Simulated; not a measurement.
Wanted: the native input for a run.

```
Task                : single point
Functional          : PBEsol
Potentials or basis : built-in PAW
Cutoff              : 420 eV (not typed: the program's choice for these potentials)
k mesh              : 9 × 9 × 5
Occupations         : fermi-dirac, width 0.05 eV
Spin                : no spin polarisation
```

The system is CuO.

```
CELL_PARAMETERS angstrom
1.99097 -2.15355 0.00000
1.99097 2.15355 0.00000
0.00000 0.00000 5.15593
ATOMIC_POSITIONS crystal
Cu 0.50139 0.99208 0.99690
Cu 0.99817 0.48870 0.49358
O 0.49427 0.50718 0.25213
O 0.50850 0.50044 0.74135
```

The cell comes from a database or a generator and needn't be the stable form of this composition.

The cell isn't the ideal one: atoms moved at random, drawn with an rms of 0.05 Å.

The input as run:

input.yaml

```yaml
crystal:
  lattice:
    - [1.990968, -2.15355, 0.0]
    - [1.990968, 2.15355, 0.0]
    - [0.0, 0.0, 5.155928]
  atoms:
    - { symbol: Cu, position: [0.501391, -0.00792, -0.003099] }
    - { symbol: Cu, position: [-0.001827, 0.488699, 0.493582] }
    - { symbol: O, position: [0.494269, 0.507184, 0.252127] }
    - { symbol: O, position: [0.508504, 0.500442, 0.741345] }
hamiltonian:
  xc: pbesol
  pseudopotentials: { kind: paw }
kpoints:
  mp_grid: { grid: [9, 9, 5] }
scf:
  occupations: { method: fermi_dirac, width: 0.05 }
output:
  forces: true
  stress: true
  eigenvalues: true
```

Potentials or basis: built-in PAW.

Command:

```bash
$ dft run input.yaml --threads 2 --pin off --max-ram 5632MiB --backend cpu --events-out ev --progress --plain --runs-dir out
```

Results of the run:

```
Pressure               : -5.8 GPa
Largest force          : 0.608 eV/Å
Band gap on the k mesh : none (metal or under the smearing width)
```

Caveat: the pressure holds a Pulay correction of +0.7 GPa for the finite cutoff; the run has no spin polarisation; semilocal functionals often make such compounds metallic where correlation or magnetic order opens a gap, which also shifts bond lengths; the PAW data sets come from PBE, with cores solved anew for the run's functional, which leaves a small shift of forces and pressure.

It took 9.2 s on 2 threads of AMD EPYC 7R13 Processor (Zen 3) (shared host), peak memory 0.51 GiB.
